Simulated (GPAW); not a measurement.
Runs of GPAW 26.7.0 on AlAs. It takes space group F-43m (No. 216, cubic). The conventional cell has a = 5.661 Å, b = 5.661 Å, c = 5.661 Å, α = 90.00°, β = 90.00°, γ = 90.00°. As (site symmetry -43m) is surrounded by 4 Al at 2.45 Å. Al (site symmetry -43m) is surrounded by 4 As at 2.45 Å. 

| task | level | potentials or basis | spin | cell | smearing | band path | band points | spin axis theta (degrees) | spin axis phi (degrees) | soc after scf | gap on the mesh (eV) | pressure (GPa) | V0 of scaled cells (Å³/atom) | B0 (GPa) |
| --- | --- | --- | --- | --- | --- | --- | --- | --- | --- | --- | --- | --- | --- | --- |
| band structure | LDA | the program's PAW data sets (release 1.2.1) made for this functional, pw | SOC, no magnetisation | as given | fermi-dirac 0.05 eV | GXWKGLUWLK,UX | 100 | 0 | 0 | second variation | 1.24 | -1.0 | - | - |
| equation of state | revPBE+D4 | the program's PAW data sets (release 1.2.1) made for this functional, pw | off | as given | fermi-dirac 0.1 eV | - | - | - | - | - | - | - | 22.57 | (a) |
| single point | RPBE | the program's PAW data sets (release 1.2.1) made for this functional, pw | off | the cell as VASP's run set it | gaussian 0.05 eV | - | - | - | - | - | 1.51 | 4.5 | - | - |
| equation of state | PBEsol | PAW data sets generated in the run's folder for this functional, pw | off | as given | fermi-dirac 0.05 eV | - | - | - | - | - | - | - | (d) | 72 |
| band structure | vdW-DF-cx | GPAW PAW data sets (gpaw-data 1.2.1), pw | SOC, no magnetisation | as given | fermi-dirac 0.05 eV | GXWKGLUWLK,UX | 100 | 54.7 | 45 | second variation | (c) | - | - | - |
| single point | PBEsol | PAW data sets generated in the run's folder for this functional, pw | off | the cell as VASP's run set it | gaussian 0.1 eV | - | - | - | - | - | (b) | 0.9 | - | - |

Alike in all rows: k mesh 8 × 8 × 8; cutoff (eV) 600.

Task: Fill in the values left out.

Result: (a) 76; (b) 1.32; (c) 1.28; (d) 22.94.

Caveats: spin-orbit coupling was added after a scalar SCF, so levels and gaps hold it while energy, forces, pressure and moments don't (some runs); this program's spin-orbit splittings come out too wide for heavy elements (some runs); the PAW data sets were made with another functional, which shifts forces and pressure a little (some runs).

A k mesh can miss the band edges, and rows without SOC leave out spin-orbit coupling on As.

Runs at the PBE level aren't shown here.

Wall time of the runs with 2 atoms in the input: RPBE single point, 11 s; PBEsol single point, 12 s; LDA band structure, 35 s; vdW-DF-cx band structure, 37 s; revPBE+D4 equation of state, 72 s; PBEsol equation of state, 75 s. They ran on one thread of Arm Neoverse V1. The times give a sense of scale, and aren't a controlled comparison. The hosts were shared with other jobs.
